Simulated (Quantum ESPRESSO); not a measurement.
Crystal: SiC (Moissanite 3C).

```
Si C
1.0
     0.00000    2.17900    2.17900
     2.17900    0.00000    2.17900
     2.17900    2.17900    0.00000
Si C
1 1
Direct
  0.00000 0.00000 0.00000
  0.75000 0.75000 0.75000
```

| Item | Value |
| --- | --- |
| Program | Quantum ESPRESSO 7.5 |
| Task | phonons |
| Functional | LDA |
| Potentials or basis | GBRV 1.5 LDA |
| Cutoff | 612 eV |
| Density cutoff | 4898 eV |
| k mesh | 6 × 6 × 6, shifted |
| Occupations | fermi-dirac, width 0.05 eV |
| Spin | no spin polarisation |
| Form of the LDA correlation | PZ81 |
| Mixing beta | 0.5 |
| Most SCF iterations | 120 |
| SCF threshold | 4e-10 Ry |

The cell and the atoms were relaxed first, to 10.14 Å³/atom (a = 3.061 Å, b = 3.061 Å, c = 3.061 Å, α = 60.00°, β = 60.00°, γ = 60.00°), and the response was taken there.

The first run showed a gap, so the response started from a second, tighter run with fixed occupations.

Task: Where do the zone-centre optical modes lie?

Result: T2 at 798 cm⁻¹ (IR and Raman). Polar modes are given without the macroscopic field (transverse values).

Optical modes at Γ, degenerate ones joined, polar ones without the macroscopic field:
| cm⁻¹ | components | symmetry | active in | IR intensity, summed ((D/Å)²/amu) |
| --- | --- | --- | --- | --- |
| 798 | 3 | T2 | IR and Raman | 61.37 |

Zone-centre frequencies without and with the macroscopic field along z (cm⁻¹):
```
                optical modes in rising order
       without                    798 798 798
with the field                    798 798 974
```

Born effective charge tensors (e):
atom 1, Si
```
2.73 0.00 0.00
0.00 2.73 0.00
0.00 0.00 2.73
```
atom 2, C
```
-2.73  0.00  0.00
 0.00 -2.73  0.00
 0.00  0.00 -2.73
```

The LDA phonon run behind this needed 69 s of wall time on one thread of Intel Xeon Platinum 8375C (Ice Lake). The host was shared with other jobs.
